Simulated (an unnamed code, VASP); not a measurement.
One calculation of NaHO, two programs

Contents of INCAR:

```
  PREC = Accurate
  ENCUT = 520
  EDIFF = 1E-6
  ISMEAR = 0
  SIGMA = 0.1
  LREAL = False
  LASPH = True
  NELM = 80
  ALGO = Normal
  ISIF = 2
  LWAVE = False
  LCHARG = False
  GGA = PS
  NBANDS = 23
```

The input KPOINTS:

```
Automatic mesh
0
Gamma
  6 6 6
```

Contents of POSCAR:

```
NaHO
1.0
    1.6842936936     -5.4512584206      0.0000000000
    1.6842936936      5.4512584206      0.0000000000
    0.0000000000      0.0000000000      3.3531446000
Na H O
2 2 2
Direct
    0.3393110000      0.6606890000      0.2500000000
    0.6606890000      0.3393110000      0.7500000000
    0.0419563400      0.9580436600      0.2500000000
    0.9580436600      0.0419563400      0.7500000000
    0.8695256500      0.1304743500      0.7500000000
    0.1304743500      0.8695256500      0.2500000000
```

Input for the unnamed code:

```yaml
crystal:
  lattice:
    - [1.6842936936, -5.4512584206, 0.0]
    - [1.6842936936, 5.4512584206, 0.0]
    - [0.0, 0.0, 3.3531446]
  atoms:
    - { symbol: Na, position: [0.339311, 0.660689, 0.25] }
    - { symbol: Na, position: [0.660689, 0.339311, 0.75] }
    - { symbol: H, position: [0.04195634, 0.95804366, 0.25] }
    - { symbol: H, position: [0.95804366, 0.04195634, 0.75] }
    - { symbol: O, position: [0.86952565, 0.13047435, 0.75] }
    - { symbol: O, position: [0.13047435, 0.86952565, 0.25] }
basis:
  ecutwfc: 420
kpoints:
  mp_grid: { grid: [6, 6, 6] }
hamiltonian:
  xc: pbesol
scf:
  occupations: { method: gaussian, width: 0.1 }
output:
  forces: true
  stress: true
  eigenvalues: true
```

The cell comes from a database or a generator and needn't be the stable form of this composition.

Alike in both runs: task single point; functional PBEsol; k mesh 6 × 6 × 6; occupations gaussian, width 0.1 eV; no spin polarisation.

|  | VASP | unnamed code |
| --- | --- | --- |
| version | VASP 6.6.1 | unnamed code |
| potentials or method | VASP PAW PBE potentials, release 64 (Na_pv, H, O) | scalar-relativistic, plane waves, PAW |
| plane-wave cutoff (eV) | 520 | 420 |
| valence electrons in the cell | 28 | 32 |

```tsv
	VASP	unnamed code	unnamed code less VASP
gap on the k mesh at the Fermi level (eV)	3.02	3.04	+0.027
least direct gap on the mesh (eV)	3.02	3.04	+0.027
pressure (GPa)	1.8	1.6	-0.26
largest component of the traceless stress (GPa)	1.71	1.20	-0.506
rms of the force components (eV/Å)	0.257	0.184	-0.0730
```

Atom by atom the forces differ by 0.073 eV/Å (rms over components). The two sets of potentials don't hold the same shells in valence.

Caveats: the PAW data sets were made with another functional, which shifts forces and pressure a little (VASP). A hybrid or GW would open this gap; PBEsol tends to underestimate it. A k mesh can miss the band edges.

Time and hardware:

- unnamed code: 2 s of wall time on 4 threads of an Arm Neoverse N1, started by `dft run input.yaml --threads 4 --pin off --max-ram 5120MiB --backend cpu --events-out ev --progress --plain --runs-dir out`.

Each time is that of a single run on a host shared with other jobs, which can slow it. A run may also have computed things that aren't shown. The unnamed code was a development build.
